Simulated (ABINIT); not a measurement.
# Sn2Ir (Fm-3m) in ABINIT: convergence with k mesh

Aim: find how far k mesh must go before the results for Sn2Ir settle, at PBE. This setting moves, with any that are tied to it; all else stays.

Everything below comes from runs of ABINIT 10.8.3 (patched build). Logs are shortened: lines on timing, memory, paths and dates and some standing lists are left out, and cuts for length are marked. The log counts tension as positive stress, the text compression.

## (1) Starting point

It takes space group Fm-3m (No. 225, cubic). The conventional cell has a = 6.338 Å, b = 6.338 Å, c = 6.338 Å, α = 90.00°, β = 90.00°, γ = 90.00°. Ir (site symmetry m-3m) has 8 Sn at 2.74 Å as nearest neighbours. Around Sn (site symmetry -43m) lie 4 Ir at 2.74 Å.

## (2) With k mesh 1 × 1 × 1

Contents of run.abi:

```
# Pseudopotentials
pp_dirpath "./"
pseudos "Ir.upf, Sn.upf"

# Structure
acell 8.469077441 8.469077441 8.469077441
rprim
     0.0000000000     0.7071067812     0.7071067812
     0.7071067812     0.0000000000     0.7071067812
     0.7071067812     0.7071067812     0.0000000000
ntypat 2
znucl 77 50
natom 3
typat 1 2 2
xcart
     0.0000000000     0.0000000000     0.0000000000
     4.7535000000     4.7535000000     4.7535000000
     1.5845000000     1.5845000000     1.5845000000 Angstrom

# Plane-wave basis
ecut 36.0

# k points
kptopt 1
ngkpt 1 1 1
nshiftk 1
shiftk 0.0 0.0 0.0

# Exchange and correlation
ixc 11

# Bands and occupations
nband 27
occopt 4
tsmear 0.05 eV

# SCF cycle
nstep 100
tolvrs 1.0e-10

# Output
iomode 3
prtwf 0
prtden 0
prteig 0
prtebands 0
enunit 1
```

Potentials or basis: PseudoDojo NC SR PBE v0.5 standard.

On the command line:

```sh
> abinit run.abi > log 2>&1
```

run.abo:

```text
.Version 10.8.3 of ABINIT
 Symmetries : space group Fm -3 m (#225); Bravais cF (face-center cubic)
================================================================================
 Values of the parameters that define the memory need of the present run
     intxc =       0    ionmov =       0      iscf =       7    lmnmax =       8
     lnmax =       8     mgfft =      48  mpssoang =       4    mqgrid =    3001
     natom =       3  nloc_mem =       1    nspden =       1   nspinor =       1
    nsppol =       1      nsym =      48    n1xccc =    2501    ntypat =       2
    occopt =       4   xclevel =       2
       mpw =        2239          nfft =      110592          nkpt =           1
================================================================================
================================================================================

--------------------------------------------------------------------------------
------------- Echo of variables that govern the present computation ------------
--------------------------------------------------------------------------------
 -outvars: echo values of preprocessed input variables --------
            acell      8.4690774410E+00  8.4690774410E+00  8.4690774410E+00 Bohr
              amu      1.92220000E+02  1.18710000E+02
             ecut      3.60000000E+01 Hartree
           enunit           1
              ixc          11
         kptrlatt        1    0    0      0    1    0      0    0    1
          kptrlen      8.46907744E+00
            natom           3
            nband          27
            ngfft          48      48      48
             nkpt           1
            nstep         100
             nsym          48
           ntypat           2
           occopt           4
           prtden           0
        prtebands           0
           prteig           0
            prtwf           0
            rprim      0.0000000000E+00  7.0710678120E-01  7.0710678120E-01
                       7.0710678120E-01  0.0000000000E+00  7.0710678120E-01
                       7.0710678120E-01  7.0710678120E-01  0.0000000000E+00
          spgroup         225
           tolvrs      1.00000000E-10
           tsmear      1.83746611E-03 Hartree
            typat      1  2  2
           xangst      0.0000000000E+00  0.0000000000E+00  0.0000000000E+00
                       4.7534999969E+00  4.7534999969E+00  4.7534999969E+00
                       1.5844999990E+00  1.5844999990E+00  1.5844999990E+00
            xcart      0.0000000000E+00  0.0000000000E+00  0.0000000000E+00
                       8.9828131336E+00  8.9828131336E+00  8.9828131336E+00
                       2.9942710445E+00  2.9942710445E+00  2.9942710445E+00
             xred      0.0000000000E+00  0.0000000000E+00  0.0000000000E+00
                       7.5000000000E-01  7.5000000000E-01  7.5000000000E-01
                       2.5000000000E-01  2.5000000000E-01  2.5000000000E-01
            znucl       77.00000   50.00000

================================================================================

 chkinp: Checking input parameters for consistency.

================================================================================
[... 124 lines left out ...]
 reduced coordinates (array xred) for    3 atoms
       0.000000000000      0.000000000000      0.000000000000
       0.750000000000      0.750000000000      0.750000000000
       0.250000000000      0.250000000000      0.250000000000
 rms dE/dt=  1.1393E-29; max dE/dt=  2.1036E-29; dE/dt below (all hartree)
    1       0.000000000000      0.000000000000      0.000000000000
    2       0.000000000000     -0.000000000000     -0.000000000000
    3      -0.000000000000      0.000000000000      0.000000000000

 cartesian coordinates (angstrom) at end:
    1      0.00000000000000     0.00000000000000     0.00000000000000
    2      4.75349999685453     4.75349999685453     4.75349999685453
    3      1.58449999895151     1.58449999895151     1.58449999895151

 cartesian forces (hartree/bohr) at end:
    1     -0.00000000000000    -0.00000000000000    -0.00000000000000
    2      0.00000000000000    -0.00000000000000     0.00000000000000
    3     -0.00000000000000     0.00000000000000    -0.00000000000000
 frms,max,avg= 1.7129066E-30 3.1614809E-30   0.000E+00  0.000E+00  0.000E+00 h/b

 cartesian forces (eV/Angstrom) at end:
    1     -0.00000000000000    -0.00000000000000    -0.00000000000000
    2      0.00000000000000    -0.00000000000000     0.00000000000000
    3     -0.00000000000000     0.00000000000000    -0.00000000000000
 frms,max,avg= 8.8081201E-29 1.6256989E-28   0.000E+00  0.000E+00  0.000E+00 e/A
 length scales=  8.469077441000  8.469077441000  8.469077441000 bohr
              =  4.481642776109  4.481642776109  4.481642776109 angstroms
 Fermi (or HOMO) energy (eV) =  13.13520   Average Vxc (eV)= -11.46500
 Eigenvalues (   eV  ) for nkpt=   1  k points:
 kpt#   1, nband= 27, wtk=  1.00000, kpt=  0.0000  0.0000  0.0000 (reduced coord)
 -83.34059  -40.08635  -40.08635  -40.08635  -11.16059  -11.16059  -11.02484  -11.02484
 -11.02484  -10.85055  -10.85055  -10.85055  -10.72363  -10.72363   -1.95294    4.80446
   4.80446    4.80446    6.72604    6.72604    7.67502   13.13073   13.13073   13.13073
  13.21638   13.21638   13.21638

--- !EnergyTerms
iteration_state     : {dtset: 1, }
comment             : Components of total free energy in Hartree
kinetic             :  1.26716036203920E+02
hartree             :  5.76621021808783E+01
xc                  : -6.61629376705789E+01
Ewald energy        : -1.80048388350329E+02
psp_core            :  9.74061930279390E+00
local_psp           : -1.81743204148274E+02
non_local_psp       : -3.83591231609002E+01
internal            : -2.72194895642490E+02
'-kT*entropy'       : -1.57815361988471E-03
total_energy        : -2.72196473796110E+02
total_energy_eV     : -7.40684338326000E+03
band_energy         : -1.90883366153771E+01
...

 Cartesian components of stress tensor (hartree/bohr^3)
  sigma(1 1)= -1.91551438E-03  sigma(3 2)=  0.00000000E+00
  sigma(2 2)= -1.91551438E-03  sigma(3 1)=  0.00000000E+00
  sigma(3 3)= -1.91551438E-03  sigma(2 1)=  0.00000000E+00

-Cartesian components of stress tensor (GPa)         [Pressure=  5.6356E+01 GPa]
- sigma(1 1)= -5.63563787E+01  sigma(3 2)=  0.00000000E+00
- sigma(2 2)= -5.63563787E+01  sigma(3 1)=  0.00000000E+00
- sigma(3 3)= -5.63563787E+01  sigma(2 1)=  0.00000000E+00

== END DATASET(S) ==============================================================
================================================================================

 -outvars: echo values of variables after computation  --------
            acell      8.4690774410E+00  8.4690774410E+00  8.4690774410E+00 Bohr
           etotal     -2.7219647380E+02
            fcart     -0.0000000000E+00 -0.0000000000E+00 -0.0000000000E+00
                       3.1614809488E-30 -1.7563783049E-30  3.5127566097E-31
                      -3.1614809488E-30  1.7563783049E-30 -3.5127566097E-31
            rprim      0.0000000000E+00  7.0710678120E-01  7.0710678120E-01
                       7.0710678120E-01  0.0000000000E+00  7.0710678120E-01
                       7.0710678120E-01  7.0710678120E-01  0.0000000000E+00
           strten     -1.9155143773E-03 -1.9155143773E-03 -1.9155143773E-03
                       0.0000000000E+00  0.0000000000E+00  0.0000000000E+00
           xangst      0.0000000000E+00  0.0000000000E+00  0.0000000000E+00
                       4.7534999969E+00  4.7534999969E+00  4.7534999969E+00
                       1.5844999990E+00  1.5844999990E+00  1.5844999990E+00
             xred      0.0000000000E+00  0.0000000000E+00  0.0000000000E+00
                       7.5000000000E-01  7.5000000000E-01  7.5000000000E-01
                       2.5000000000E-01  2.5000000000E-01  2.5000000000E-01
 Calculation completed.
```

It took 20 s on 1 thread of Intel Xeon Platinum 8259CL at 2.50GHz (Skylake/Cascade Lake), shared host; peak memory 0.09 GiB.

What came out:

```
Free energy                                           : -7406.8434 eV
Pressure                                              : 56.4 GPa
Band gap on the k mesh                                : none (metal or under the smearing width)
Valence electrons inside the program's atomic spheres : Ir 13.27; Sn 10.70
```

## (3) With k mesh 2 × 2 × 2

Changes to run.abi since step 2:

```diff
@@ -24,3 +24,3 @@
 kptopt 1
-ngkpt 1 1 1
+ngkpt 2 2 2
 nshiftk 1
```

Potentials or basis: PseudoDojo NC SR PBE v0.5 standard.

On the command line:

```sh
> abinit run.abi > log 2>&1
```

Wall time 28 s (1 thread of Intel Xeon Platinum 8259CL at 2.50GHz (Skylake/Cascade Lake), shared host); peak memory 0.09 GiB.

The run converged. Its results:

| Quantity | Value |
| --- | --- |
| Free energy | -7422.9386 eV |
| Pressure | 3.5 GPa |
| Band gap on the k mesh | none (metal or under the smearing width) |
| Valence electrons inside the program's atomic spheres | Ir 13.39; Sn 10.53 |

## (4) With k mesh 3 × 3 × 3

Changes to run.abi since step 3:

```diff
@@ -24,3 +24,3 @@
 kptopt 1
-ngkpt 2 2 2
+ngkpt 3 3 3
 nshiftk 1
```

On the command line:

```sh
> abinit run.abi > log 2>&1
```

Wall time 48 s (1 thread of Intel Xeon Platinum 8259CL at 2.50GHz (Skylake/Cascade Lake), shared host); peak memory 0.09 GiB.

It converged, with:

```
Free energy                                           : -7423.1402 eV
Pressure                                              : 4.1 GPa
Band gap on the k mesh                                : none (metal or under the smearing width)
Valence electrons inside the program's atomic spheres : Ir 13.44; Sn 10.52
```

## (5) With k mesh 4 × 4 × 4

Changes to run.abi since step 4:

```diff
@@ -24,3 +24,3 @@
 kptopt 1
-ngkpt 3 3 3
+ngkpt 4 4 4
 nshiftk 1
```

On the command line:

```sh
> abinit run.abi > log 2>&1
```

Wall time 92 s (1 thread of Intel Xeon Platinum 8259CL at 2.50GHz (Skylake/Cascade Lake), shared host); peak memory 0.1 GiB.

The run converged. Its results:

```yaml
Free_energy: -7423.2263 eV
Pressure: 4.6 GPa
Band_gap_on_the_k_mesh: none (metal or under the smearing width)
Valence_electrons_inside_the_program's_atomic_spheres: Ir 13.45; Sn 10.52
```

## (6) With k mesh 5 × 5 × 5

Changes to run.abi since step 5:

```diff
@@ -24,3 +24,3 @@
 kptopt 1
-ngkpt 4 4 4
+ngkpt 5 5 5
 nshiftk 1
```

Potentials or basis: PseudoDojo NC SR PBE v0.5 standard.

On the command line:

```sh
> abinit run.abi > log 2>&1
```

Run time: 2.4 min. Hardware: 1 thread of Intel Xeon Platinum 8259CL at 2.50GHz (Skylake/Cascade Lake), shared host; peak memory 0.1 GiB.

Results (log left out):

```yaml
Free_energy: -7423.2662 eV
Pressure: 6.2 GPa
Band_gap_on_the_k_mesh: none (metal or under the smearing width)
Valence_electrons_inside_the_program's_atomic_spheres: Ir 13.47; Sn 10.53
```

## (7) With k mesh 6 × 6 × 6

Changes to run.abi since step 6:

```diff
@@ -24,3 +24,3 @@
 kptopt 1
-ngkpt 5 5 5
+ngkpt 6 6 6
 nshiftk 1
```

On the command line:

```sh
> abinit run.abi > log 2>&1
```

Wall time 3.6 min (1 thread of Intel Xeon Platinum 8259CL at 2.50GHz (Skylake/Cascade Lake), shared host); peak memory 0.11 GiB.

It converged, with:

```yaml
Free_energy: -7423.2886 eV
Pressure: 5.6 GPa
Band_gap_on_the_k_mesh: none (metal or under the smearing width)
Valence_electrons_inside_the_program's_atomic_spheres: Ir 13.46; Sn 10.53
```

## (8) With k mesh 7 × 7 × 7

Changes to run.abi since step 7:

```diff
@@ -24,3 +24,3 @@
 kptopt 1
-ngkpt 6 6 6
+ngkpt 7 7 7
 nshiftk 1
```

On the command line:

```sh
> abinit run.abi > log 2>&1
```

Wall time 4.3 min (1 thread of Intel Xeon Platinum 8259CL at 2.50GHz (Skylake/Cascade Lake), shared host); peak memory 0.12 GiB.

It converged, with:

| Item | Value |
| --- | --- |
| Free energy | -7423.2999 eV |
| Pressure | 5.5 GPa |
| Band gap on the k mesh | none (metal or under the smearing width) |
| Valence electrons inside the program's atomic spheres | Ir 13.46; Sn 10.53 |

## (9) With k mesh 9 × 9 × 9

Changes to run.abi since step 8:

```diff
@@ -24,3 +24,3 @@
 kptopt 1
-ngkpt 7 7 7
+ngkpt 9 9 9
 nshiftk 1
```

Potentials or basis: PseudoDojo NC SR PBE v0.5 standard.

On the command line:

```sh
> abinit run.abi > log 2>&1
```

Wall time 8.1 min (1 thread of Intel Xeon Platinum 8259CL at 2.50GHz (Skylake/Cascade Lake), shared host); peak memory 0.15 GiB.

It converged, with:

| Item | Value |
| --- | --- |
| Free energy | -7423.2934 eV |
| Pressure | 6.0 GPa |
| Band gap on the k mesh | none (metal or under the smearing width) |
| Valence electrons inside the program's atomic spheres | Ir 13.46; Sn 10.53 |

## (10) With k mesh 10 × 10 × 10

Changes to run.abi since step 9:

```diff
@@ -24,3 +24,3 @@
 kptopt 1
-ngkpt 9 9 9
+ngkpt 10 10 10
 nshiftk 1
```

On the command line:

```sh
> abinit run.abi > log 2>&1
```

Wall time 10 min (1 thread of Intel Xeon Platinum 8259CL at 2.50GHz (Skylake/Cascade Lake), shared host); peak memory 0.17 GiB.

The run converged. Its results:

```yaml
Free_energy: -7423.2902 eV
Pressure: 6.0 GPa
Band_gap_on_the_k_mesh: none (metal or under the smearing width)
Valence_electrons_inside_the_program's_atomic_spheres: Ir 13.46; Sn 10.53
```

## (11) Summary

| k mesh | energy less the tightest run (meV/atom) | pressure (GPa) | SCF cycles | CPU time (s) | peak memory (GiB) |
| --- | --- | --- | --- | --- | --- |
| 1 × 1 × 1 | 5482.26 | 56.36 | 30 | 20 | 0.09 |
| 2 × 2 × 2 | 117.18 | 3.52 | 13 | 28 | 0.09 |
| 3 × 3 × 3 | 49.97 | 4.12 | 14 | 48 | 0.09 |
| 4 × 4 × 4 | 21.28 | 4.57 | 14 | 92 | 0.1 |
| 5 × 5 × 5 | 7.98 | 6.15 | 14 | 150 | 0.1 |
| 6 × 6 × 6 | 0.52 | 5.58 | 14 | 210 | 0.11 |
| 7 × 7 × 7 | -3.25 | 5.53 | 13 | 250 | 0.12 |
| 9 × 9 × 9 | -1.10 | 5.97 | 13 | 490 | 0.15 |
| 10 × 10 × 10 | 0.00 | 6.04 | 14 | 620 | 0.17 |

Against the tightest run, the pressure stays within 0.1 GPa from 9 × 9 × 9 on. Not settled before the last step: the energy (to 1 meV/atom). Meshes of other sizes hit other points, so gaps and Fermi surfaces needn't settle smoothly. The tightest run that finished is the yardstick and may itself not be fully converged.
